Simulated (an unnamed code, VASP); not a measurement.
**Two plane-wave programs on Cu2O (Cuprite)**

The input INCAR:

```
PREC = Accurate
ENCUT = 520
EDIFF = 1E-6
ISMEAR = -1
SIGMA = 0.05
LREAL = F
LASPH = T
NELM = 60
ALGO = Normal
ISIF = 2
LWAVE = F
LCHARG = F
LMAXMIX = 4
GGA = RE
NBANDS = 37
```

Contents of KPOINTS:

```
regular mesh
0
Gamma
  6 6 6
```

Contents of POSCAR:

```
Cu2O
1.0
    4.2600000000      0.0000000000      0.0000000000
    0.0000000000      4.2600000000      0.0000000000
    0.0000000000      0.0000000000      4.2600000000
Cu O
4 2
Direct
    0.7500000000      0.2500000000      0.7500000000
    0.7500000000      0.7500000000      0.2500000000
    0.2500000000      0.7500000000      0.7500000000
    0.2500000000      0.2500000000      0.2500000000
    0.5000000000      0.5000000000      0.5000000000
    0.0000000000      0.0000000000      0.0000000000
```

Contents of KPOINTS_OPT:

```
path GXMGRX,MR
20
line-mode
reciprocal
 0.0000000000  0.0000000000  0.0000000000  G
 0.0000000000  0.5000000000  0.0000000000  X

 0.0000000000  0.5000000000  0.0000000000  X
 0.5000000000  0.5000000000  0.0000000000  M

 0.5000000000  0.5000000000  0.0000000000  M
 0.0000000000  0.0000000000  0.0000000000  G

 0.0000000000  0.0000000000  0.0000000000  G
 0.5000000000  0.5000000000  0.5000000000  R

 0.5000000000  0.5000000000  0.5000000000  R
 0.0000000000  0.5000000000  0.0000000000  X

 0.5000000000  0.5000000000  0.0000000000  M
 0.5000000000  0.5000000000  0.5000000000  R
```

File input.yaml:

```yaml
crystal:
  lattice:
    - [4.26, 0.0, 0.0]
    - [0.0, 4.26, 0.0]
    - [0.0, 0.0, 4.26]
  atoms:
    - { symbol: Cu, position: [0.75, 0.25, 0.75] }
    - { symbol: Cu, position: [0.75, 0.75, 0.25] }
    - { symbol: Cu, position: [0.25, 0.75, 0.75] }
    - { symbol: Cu, position: [0.25, 0.25, 0.25] }
    - { symbol: O, position: [0.5, 0.5, 0.5] }
    - { symbol: O, position: [0.0, 0.0, 0.0] }
hamiltonian:
  xc: revpbe
  pseudopotentials: { kind: paw }
kpoints:
  mp_grid: { grid: [6, 6, 6] }
  band_path:
    path:
      - [[0.0, 0.0, 0.0], [0.0, 0.5, 0.0], [0.5, 0.5, 0.0], [0.0, 0.0, 0.0], [0.5, 0.5, 0.5], [0.0, 0.5, 0.0]]
      - [[0.5, 0.5, 0.0], [0.5, 0.5, 0.5]]
    npoints: 14
scf:
  occupations: { method: fermi_dirac, width: 0.05 }
  n_extra_bands: 15
output:
  forces: true
  stress: true
  eigenvalues: true
  fatbands: false
  write_density: true
  write_potential: true
  elf: true
  volumetric_format: npy
```

Alike in both runs: task band structure; functional revPBE; k mesh 6 × 6 × 6; occupations fermi-dirac, width 0.05 eV; no spin polarisation.

```csv
,VASP,unnamed code
version,VASP 6.6.1,unnamed code
potentials or method,"VASP PAW PBE potentials, release 64 (Cu, O)",unnamed-code PAW
plane-wave cutoff (eV),520,420
valence electrons in the cell,56,88
```

|  | VASP | unnamed code | unnamed code less VASP |
| --- | --- | --- | --- |
| gap on the k mesh at the Fermi level (eV) | 0.54 | 0.54 | -0.005 |
| least direct gap on the mesh (eV) | 0.54 | 0.54 | -0.005 |
| gap along the band path (eV) | 0.54 | 0.54 | -0.005 |
| pressure (GPa) | 7.0 | 6.4 | -0.67 |

The functional is the same, so the differences come from potentials, cutoffs and numerics. The two sets of potentials don't hold the same shells in valence.

Caveats: the PAW data sets were made with another functional, which shifts forces and pressure a little (VASP); the pressure holds a Pulay correction of +0.4 GPa for the finite cutoff (unnamed code); the PAW data sets come from PBE, with cores solved anew for the run's functional, which leaves a small shift of forces and pressure (unnamed code).

How long it took:

- unnamed code: 15 s of wall time on 2 threads of an Intel Xeon at 2.5 GHz (Skylake/Cascade Lake), started by `dft run input.yaml --threads 2 --pin off --max-ram 5632MiB --backend cpu --events-out ev --progress --plain --runs-dir out`.

Each run was timed once on a host shared with other jobs, which can slow it. A time includes anything else that the run computed. The unnamed code was a development build.
